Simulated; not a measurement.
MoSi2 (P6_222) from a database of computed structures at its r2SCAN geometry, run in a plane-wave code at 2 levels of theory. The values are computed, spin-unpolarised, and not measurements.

The r2SCAN input:
```yaml
crystal:
  lattice:
    - [4.5840216858, 0.0, 0.0]
    - [-2.2920108429, 3.9698792314, 0.0]
    - [0.0, 0.0, 6.5770742356]
  atoms:
    - { symbol: Si, position: [0.1638644045, 0.8361355955, 0.8333333333] }
    - { symbol: Si, position: [0.3277288089, 0.1638644045, 0.1666666667] }
    - { symbol: Si, position: [0.8361355955, 0.6722711911, 0.5] }
    - { symbol: Si, position: [0.8361355955, 0.1638644045, 0.8333333333] }
    - { symbol: Si, position: [0.6722711911, 0.8361355955, 0.1666666667] }
    - { symbol: Si, position: [0.1638644045, 0.3277288089, 0.5] }
    - { symbol: Mo, position: [0.5, 0.0, 0.5] }
    - { symbol: Mo, position: [0.0, 0.5, 0.1666666667] }
    - { symbol: Mo, position: [0.5, 0.5, 0.8333333333] }
kpoints:
  mp_grid: { grid: [6, 6, 4] }
  band_path:
    path:
      - [0.0, 0.0, 0.0]
      - [0.5, 0.0, 0.0]
      - [0.3333333333, 0.3333333333, 0.0]
      - [0.0, 0.0, 0.5]
      - [0.5, 0.0, 0.5]
      - [0.3333333333, 0.3333333333, 0.5]
      - [0.0, 0.5, 0.5]
      - [0.0, 0.5, 0.0]
    npoints: 1
hamiltonian:
  xc: r2scan
scf:
  occupations: { method: fermi_dirac, width: 0.02 }
  n_extra_bands: 6
output:
  forces: true
  stress: true
  eigenvalues: true
```

Main results, then, where recorded, the levels near the gap in eV from the Fermi energy (columns number the bands from 0), one row a point of the path (Γ, M, K, A, L, H, L, M):
```
Crystal: 9 atoms, lattice volume = 119.690 Å³
Symmetry: 12 space group operations
Space group: P6222 (ITA 180)
```
```
Basis set: ecut = 500 eV, 3101 PW (Γ)
k-points: 21 of 144 (time reversal used)
SCF converged after 7 iterations
Free energy (F): -18741.157452 eV
Internal energy: -18741.157289 eV  (E = F + TS)
E sigma→0 (E₀):  -18741.157371 eV
Entropy (-TS):   -0.000163 eV (-0.018 meV/atom)
Fermi energy:    16.745801 eV
--- Forces (eV/Å), atoms counted from 1 ---
  atom   1  Si    -0.00147      0.00085      0.00000
  atom   2  Si    -0.00147    -0.00085      0.00000
  atom   3  Si      0.00000      0.00170      0.00000
  atom   4  Si      0.00147    -0.00085      0.00000
  atom   5  Si      0.00147      0.00085      0.00000
  atom   6  Si      0.00000    -0.00170      0.00000
  atom   7  Mo      0.00000      0.00000      0.00000
  atom   8  Mo      0.00000      0.00000      0.00000
  atom   9  Mo      0.00000      0.00000      0.00000
--- Stress (GPa, compression-positive) ---
       -0.006520       0.000000       0.000000
        0.000000      -0.006520       0.000000
        0.000000       0.000000       0.001494
  P = ⅓ Tr σ = -0.0038 GPa (-0.038 kbar)
```
```tsv
band_30	band_31	band_32	band_33	band_34	band_35
-2.991	-2.329	-0.934	2.154	2.477	2.477
-1.699	-1.175	-0.755	0.078	0.775	0.920
-1.190	-1.190	-0.974	0.712	1.048	1.048
-2.352	-0.832	-0.832	1.965	2.440	2.514
-2.112	-1.354	-0.078	0.614	1.153	1.447
-1.626	-1.626	-0.686	0.696	1.236	1.236
-2.112	-1.354	-0.078	0.614	1.153	1.447
-1.699	-1.175	-0.755	0.078	0.775	0.920
```

The r2SCAN gap is indirect, 0.16 eV (L to M), below the direct gap of 0.69 eV at L.

**Question.** Another run on the same cell gave
```
Basis set: ecut = 420 eV, 2331 PW (Γ)
k-points: 14 of 72
hybrid outer 1: dexx = +3.065e-2 eV, tail = 7.79e-5 eV
hybrid outer 2: dexx = +3.391e-5 eV, tail = 8.09e-8 eV, Δε = 3.82e-3 eV, ΔF = 1.24e-3 eV/Å
hybrid outer 3: dexx = +4.132e-9 eV, tail = 1.77e-9 eV, Δε = 6.22e-5 eV, ΔF = 2.05e-5 eV/Å
hybrid SCF converged: 3 outer / 17 inner (+8 warm-up)
Free energy (F): -18696.187134 eV
Fermi energy:    16.744850 eV
--- Forces (eV/Å), atoms counted from 1 ---
  atom   1  Si      0.01141    -0.00659      0.00000
  atom   2  Si      0.01141      0.00659      0.00000
  atom   3  Si      0.00000    -0.01318      0.00000
  atom   4  Si    -0.01141      0.00659      0.00000
  atom   5  Si    -0.01141    -0.00659      0.00000
  atom   6  Si      0.00000      0.01318      0.00000
  atom   7  Mo      0.00000      0.00000      0.00000
  atom   8  Mo      0.00000      0.00000      0.00000
  atom   9  Mo      0.00000      0.00000      0.00000
--- Stress (GPa, compression-positive) ---
       -1.508837       0.000000       0.000000
        0.000000      -1.508837       0.000000
        0.000000       0.000000      -3.469080
  P = ⅓ Tr σ = -2.1623 GPa (-21.623 kbar)
```
```tsv
band_30	band_31	band_32	band_33	band_34	band_35
-3.322	-2.633	-1.186	2.553	2.750	2.750
-1.947	-1.401	-0.950	0.270	1.016	1.117
-1.395	-1.395	-1.168	0.961	1.279	1.279
-2.663	-1.063	-1.063	2.206	2.659	2.659
-2.374	-1.590	-0.270	0.841	1.349	1.621
-1.857	-1.857	-0.900	0.960	1.459	1.459
-2.374	-1.590	-0.270	0.841	1.349	1.621
-1.947	-1.401	-0.950	0.270	1.016	1.117
```
Which level of theory and mesh gave it?

**Answer.** It is HSE06, judged by the exchange loop and the size of the gap (a near hybrid could fit too), on 6×6×2; the blocks that differ from the first input, but for the band path:
```yaml
kpoints:
  mp_grid: { grid: [6, 6, 2] }
hamiltonian:
  xc: hse06
```
The HSE06 gap is indirect, 0.54 eV (L to M), below the direct gap of 1.11 eV at L. With the atoms held, the mean pressure is -2.2 GPa (compression positive). (The program warns that its thresholds are loose for a hybrid's stress.)

The hybrids run on coarser meshes, which limits their stresses and small splittings of levels.

Totals of different functionals can't be compared.

Spin-orbit coupling is left out.

The meshes of the hybrids are coarse, so their gaps aren't converged to the digits shown.

Run times: 5 timed runs behind this (inputs of 9 atoms) took 22 s to 3.3 min of wall time each (median 37 s), on one thread of AMD EPYC 7R13 (Zen 3), plus one NVIDIA H100 GPU for one of the runs. Of these: r2SCAN single point, 22 s on one thread; r2SCAN relaxation, 73 s on one thread; HSE06 single point, 3.3 min on one NVIDIA H100 GPU, with one thread. Each time covers all that its run computed. The hosts were shared with other jobs. The program was a development build.
